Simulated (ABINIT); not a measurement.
Input of an ABINIT 10.8.3 (patched build) run:

File run.abi:

```
# Pseudopotentials
pp_dirpath "./"
pseudos "Cr.upf, N.upf"

# Structure
acell 3*1.0
rprim
     0.0000000000     4.1571295488     4.1571295488
     4.1571295488     0.0000000000     4.1571295488
     4.1571295488     4.1571295488     0.0000000000
ntypat 2
znucl 24 7
natom 2
typat 1 2
xred
     0.7500000000     0.7500000000     0.7500000000
     0.0000000000     0.0000000000     0.0000000000

# Plane-wave basis
ecut 1278.935154 eV

# k points
kptopt 1
ngkpt 10 10 10
nshiftk 1
shiftk 0.0 0.0 0.0

# Exchange and correlation
ixc -116133

# Bands and occupations
nband 15
occopt 3
tsmear 0.05 eV

# Spin
nsppol 2
spinat
     0.0000000000     0.0000000000     3.0000000000
     0.0000000000     0.0000000000     0.0000000000

# SCF cycle
nstep 100
tolvrs 1.0e-10

# Output
iomode 3
prtwf 0
prtden 0
prteig 0
prtebands 0
enunit 2
```

Potentials or basis: PseudoDojo NC SR PBEsol v0.4.1 standard.

Run with:

```console
$ abinit run.abi > log 2>&1
```

Predict the band gap on the k mesh.

none (metal or under the smearing width).

Predict the net moment.

1.95 μB per cell.

What does it give for the site moments?

Cr +1.86; N -0.07 μB.

What does it give for the pressure?

-8.3 GPa.

Caveat: a cell with one magnetic atom can't hold antiferromagnetic order, which such compounds often take. With open d or f shells a metallic result of PBEsol can be an artefact of self-interaction; +U or a hybrid may open a gap.

Time and hardware: the PBEsol single point behind this (2 atoms in its input) took 1.9 min of wall time on one thread of Arm Neoverse V2. The host was shared with other jobs.
